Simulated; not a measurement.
Relaxed bulk ReB2, space group P6_3/mmc (No. 194):

Space group P6_3/mmc (No. 194). a = 2.910 Å, b = 2.910 Å, c = 7.497 Å, α = 90.00°, β = 90.00°, γ = 120.00°
```csv
atom,site,symmetry,x,y,z
Re,2c,-6m2,0.3333,0.6667,0.2500
B,4f,3m.,0.3333,0.6667,0.5476
```

Miller indices refer to the conventional cell of P6_3/mmc (No. 194), a = 2.910 Å, b = 2.910 Å, c = 7.497 Å, α = 90.00°, β = 90.00°, γ = 120.00°.

Consider the (100) slab of 8 planes, 8.4 Å thick with 15 Å of vacuum as cut; outer planes ReB2 (top) and ReB2 (bottom), all atoms relaxed.

Level of theory: DFT PBE, scalar-relativistic, plane waves, PAW. Cutoff 420 eV; k points 12×5×1 on the computed 24-atom cell (Γ-centred); Gaussian smearing, width 0.10 eV; no spin polarisation. A dipole correction removes the field between periodic images along c.

(1) Predict the surface energy (mean of both faces).

(2) Give the work function.

(3) The top two planes lie 0.840 Å apart in the bulk. How does relaxation change this?

Slabs this thin can still miss converged surface energies by a few hundredths of a J/m² and work functions by about a tenth of an eV.

Spin-orbit coupling is left out, which matters for the bands of heavy elements.

## Answers

(1) 3.19 J/m².

(2) 4.76 eV.

(3) The spacing becomes 0.642 Å (-23.6 %), and the top plane rumples by 0.005 Å.

Worked out: the slab's 24 atoms lie 8.686 eV above the same atoms in the bulk. Shared over two faces of 21.81 Å² this is 199.1 meV/Å², and 1 eV/Å² is 16.02 J/m², which gives 3.19 J/m². The top two spacings change in opposite senses (-23.6 and +3.0 %).

The cut passes through the wider gap between ReB2 planes, severing a B–B bond at each surface boron as well as Re–B bonds. The surface energy of 3.19 J/m² reflects the cost of breaking this stiff covalent network, net of what relaxation recovers. The undercoordinated outer atoms probably strengthen their remaining bonds to the plane below, which pulls the top plane inward. The -23.6 % contraction overstates the bond strain: the bulk spacing is short and the B–B bonds across it run largely along the surface, so they shorten proportionally much less. A rumpling of only 0.005 Å shows that Re and B sink almost together, rather than one species separating outward. The +3.0 % expansion beneath fits the usual bond-order picture, in which stronger bonding to the surface plane slightly weakens the bonds behind it. The work function of 4.76 eV belongs to this mixed Re–B termination and need not carry over to a basal face ending in only one element, where the surface dipole would differ.

Wall times, where recorded: PBE cell relaxation (6 atoms), 12 s; PBE single point (2 runs, 6 to 24 atoms), 4.4 to 58 s each; PBE relaxation (24 atoms), 5.2 min. They ran on 4 threads of Arm Neoverse V2. Launch command: `dft run input.yaml --threads 4 --pin off --max-ram 10240MiB --backend cpu --events-out ev --progress --plain --runs-dir out`. The times give a sense of scale, and aren't a controlled comparison. The hosts were shared with other jobs. The program was a development build.
